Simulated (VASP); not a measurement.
MgTl:

```
CELL_PARAMETERS angstrom
3.63500 0.00000 0.00000
0.00000 3.63500 0.00000
0.00000 0.00000 3.63500
ATOMIC_POSITIONS crystal
Mg 0.00000 0.00000 0.00000
Tl 0.50000 0.50000 0.50000
```

Base run:

- Program: VASP 6.6.1
- Functional: r2SCAN
- Potentials or basis: VASP PAW PBE potentials, release 64 (Mg, Tl_d)
- Cutoff: 520 eV
- k mesh: 10 × 10 × 10
- Occupations: fermi-dirac, width 0.08 eV
- Spin: no spin polarisation

Its results: band gap on the k mesh none (metal or under the smearing width); pressure -0.3 GPa.

The run is repeated on the same cell with these changes: functional from r2SCAN to LDA; potentials or basis from VASP PAW PBE potentials, release 64 (Mg, Tl_d) to VASP PAW LDA potentials, release 64 (Mg, Tl_d). What comes out?

Band gap on the k mesh none (metal or under the smearing width); pressure -2.5 GPa.

Caveats: the PAW data sets were made with another functional, which shifts forces and pressure a little (some runs).

Of two timed runs behind this (inputs of 2 atoms), the shorter took 28 s of wall time and the longer 98 s, on one MPI rank of Intel Xeon Platinum 8488C (Sapphire Rapids). Launch command: `mpirun -np 1 vasp_std > vasp.out`. The hosts were shared with other jobs.
